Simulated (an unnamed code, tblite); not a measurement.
ZnAg$_{2}$SnS$_{4}$: GFN2-xTB, run from Python

These are simulated results from tblite 0.8.0, not measurements. The cell began as a database structure and was relaxed with r2SCAN in plane waves (unnamed code). It may be hypothetical. All runs are without spin polarisation.

The symmetry is I-42m (No. 121, tetragonal); conventional cell a = 5.484 Å, c = 12.188 Å, 22.91 Å³ an atom. Around Zn lie 4 S at 2.35 Å; around Ag lie 4 S at 2.55 Å; around Sn lie 4 S at 2.43 Å; around S lie 1 Zn at 2.35 Å and 1 Sn at 2.43 Å and 2 Ag at 2.55 Å.

tblite solves periodic systems at the zone centre alone, so the script builds a cluster of 2×2×1 conventional cells (64 atoms), which folds in a coarse mesh of k points.

The script, run.py:

```python
import json
from ase import Atoms
from ase.build import make_supercell
from ase.units import Bohr, GPa, Hartree
from tblite.interface import Calculator

atoms = Atoms(['Zn', 'Ag', 'Ag', 'Sn', 'S', 'S', 'S', 'S'],
              cell=[[-2.74222505, 2.74222505, 6.09389317], [2.74222505, -2.74222505, 6.09389317], [2.74222505, 2.74222505, -6.09389317]],
              scaled_positions=[[0.0, 0.0, 0.0], [0.75, 0.25, 0.5], [0.25, 0.75, 0.5], [0.5, 0.5, 0.0], [0.641199651, 0.129620423, 0.0], [0.129620423, 0.641199651, 0.0], [0.358800349, 0.358800349, 0.488420771], [0.870379577, 0.870379577, 0.511579229]],
              pbc=True)
cluster = make_supercell(atoms, [[0, 2, 2], [2, 0, 2], [1, 1, 0]])
calc = Calculator('GFN2-xTB', cluster.numbers, cluster.positions / Bohr, lattice=cluster.cell[:] / Bohr, periodic=cluster.pbc)
calc.set('temperature', 0.02 / Hartree)
calc.set('max-iter', 150)
res = calc.singlepoint()
levels = res.get('orbital-energies') * Hartree
nv = round(res.get('orbital-occupations').sum() / 2)
cells = len(cluster) // len(atoms)
out = {'energy_per_cell': res.get('energy') * Hartree / cells, 'homo': levels[nv - 1], 'lumo': levels[nv],
       'stress': (-res.get('virial') * Hartree / cluster.get_volume() / GPa).tolist(), 'charges': res.get('charges')[:len(atoms)].tolist(), 'electrons': 2 * nv / cells}
json.dump(out, open('results.json', 'w'))
for key, value in out.items():
    print(key, value)
```

Command: `python run.py`.

The log:

```
------------------------------------------------------------
  cycle        total energy    energy error   density error
------------------------------------------------------------
      1     -179.8802118846  -1.8024327E+02   3.7985320E-01
      2     -70.80153472790   1.0907868E+02   1.4031863E+00
      3     -188.6905497249  -1.1788901E+02   7.0402384E-01
      4     -139.8530050945   4.8837545E+01   9.0002861E-01
      5     -189.8086778110  -4.9955673E+01   4.9038962E-01
      6     -190.1793461033  -3.7066829E-01   3.7791398E-01
      7     -190.1735488982   5.7972051E-03   3.8172505E-01
      8     -189.9984185746   1.7513032E-01   2.3703578E-01
      9     -190.3398654148  -3.4144684E-01   1.5201683E-01
     10     -190.6859106691  -3.4604525E-01   1.0532389E-01
     11     -190.8009925773  -1.1508191E-01   4.3601688E-02
     12     -190.8177757731  -1.6783196E-02   2.9338444E-02
     13     -190.8372334228  -1.9457650E-02   2.2051103E-02
     14     -190.8470067002  -9.7732774E-03   1.6917038E-02
     15     -190.8560412630  -9.0345628E-03   1.1585991E-02
     16     -190.8631848335  -7.1435705E-03   7.5810151E-03
     17     -190.8675540434  -4.3692099E-03   4.9906791E-03
     18     -190.8702360719  -2.6820285E-03   3.0456668E-03
     19     -190.8707486165  -5.1254460E-04   2.5930001E-03
     20     -190.8709453101  -1.9669363E-04   2.0117227E-03
     21     -190.8710155518  -7.0241674E-05   1.3585283E-03
     22     -190.8710190035  -3.4516906E-06   1.3553938E-03
     23     -190.8710087085   1.0295055E-05   1.2902747E-03
     24     -190.8710043703   4.3381826E-06   9.0511317E-04
     25     -190.8710117986  -7.4283692E-06   5.1387528E-04
     26     -190.8710098211   1.9775170E-06   4.4644545E-04
     27     -190.8710209258  -1.1104658E-05   3.6209803E-04
     28     -190.8710302676  -9.3417664E-06   2.5189619E-04
     29     -190.8710328043  -2.5367706E-06   2.1639297E-04
     30     -190.8710340231  -1.2187324E-06   2.0306539E-04
     31     -190.8710350695  -1.0464003E-06   1.7578989E-04
     32     -190.8710329121   2.1573312E-06   2.0552170E-04
     33     -190.8710323378   5.7428841E-07   2.4667888E-04
     34     -190.8710320848   2.5303862E-07   2.4351188E-04
     35     -190.8710300063   2.0784609E-06   2.8063759E-04
     36     -190.8710281046   1.9017642E-06   3.3043791E-04
     37     -190.8710271626   9.4193248E-07   3.4797946E-04
     38     -190.8710240222   3.1404044E-06   3.9080508E-04
     39     -190.8710280150  -3.9927622E-06   3.2268586E-04
     40     -190.8710343141  -6.2991449E-06   1.5797149E-04
     41     -190.8710353360  -1.0218456E-06   7.8307592E-05
     42     -190.8710355847  -2.4867202E-07   4.8933691E-05
     43     -190.8710356027  -1.8073194E-08   4.8602657E-05
     44     -190.8710356270  -2.4294252E-08   4.3787674E-05
     45     -190.8710356966  -6.9540249E-08   3.2040092E-05
     46     -190.8710354862   2.1035203E-07   5.1612994E-05
     47     -190.8710354380   4.8215668E-08   5.4268451E-05
     48     -190.8710354872  -4.9191925E-08   4.7654231E-05
     49     -190.8710356658  -1.7859367E-07   2.4706622E-05
     50     -190.8710357079  -4.2104375E-08   1.4538397E-05
------------------------------------------------------------

energy_per_cell -649.2331791897675
homo -9.57476534656356
lumo -9.57476166914537
stress [[3.5830182835844346, 1.5347159048734656e-05, -1.2543251332553332e-06], [1.5347159048690817e-05, 3.583018283578685, -1.254329214126516e-06], [-1.2543251332523722e-06, -1.2543292141704144e-06, 5.446096589645425]]
charges [0.17060278019390407, 0.3085965025078938, 0.30859517520984464, 0.38705047868993747, -0.29373446737269904, -0.29373590489714546, -0.29373810477691514, -0.2937044325106363]
electrons 52.0
```

The cycle table is in hartree for the whole cluster, and the lines after it are in eV (the energy for one cell). The printed stress is in GPa and positive in compression, and the pressure is its mean diagonal.

GFN2-xTB gives no gap at the points read. On the same cell, plane-wave PBE (unnamed code, 6×6×6 k points and the special points) gives a gap of 0.30 eV and r2SCAN a gap of 0.67 eV; on shared hosts these took about 38 and 82 core-seconds on the 8-atom cell. Spin-orbit coupling, left out in all these runs, can cut or reorder the gap by tenths of an eV, up to about 1 eV with Pb or Bi.

The same script was run on cells scaled at fixed shape and fractional coordinates:

| volume (Å³/atom) | energy (meV/atom) | pressure (GPa, positive in compression) | gap (eV) |
| --- | --- | --- | --- |
| 20.16 | 142.7 | 13.10 | 0.19 |
| 21.54 | 52.6 | 8.30 | 0.00 |
| 22.91 | 0.0 | 4.20 | 0.00 |
| 24.29 | -21.3 | 0.99 | 0.00 |
| 25.66 | -19.6 | -1.31 | 0.00 |

A Birch-Murnaghan fit puts the minimum at 24.83 Å³/atom, 8.4 % above the given cell, with a bulk modulus of 45.7 GPa at fixed shape.

xTB was fitted mostly to molecules, and a small cluster samples few k points, so gaps, pressures and kinks along a curve can be far from a solid's.

The runs are scalar-relativistic, without spin-orbit coupling.
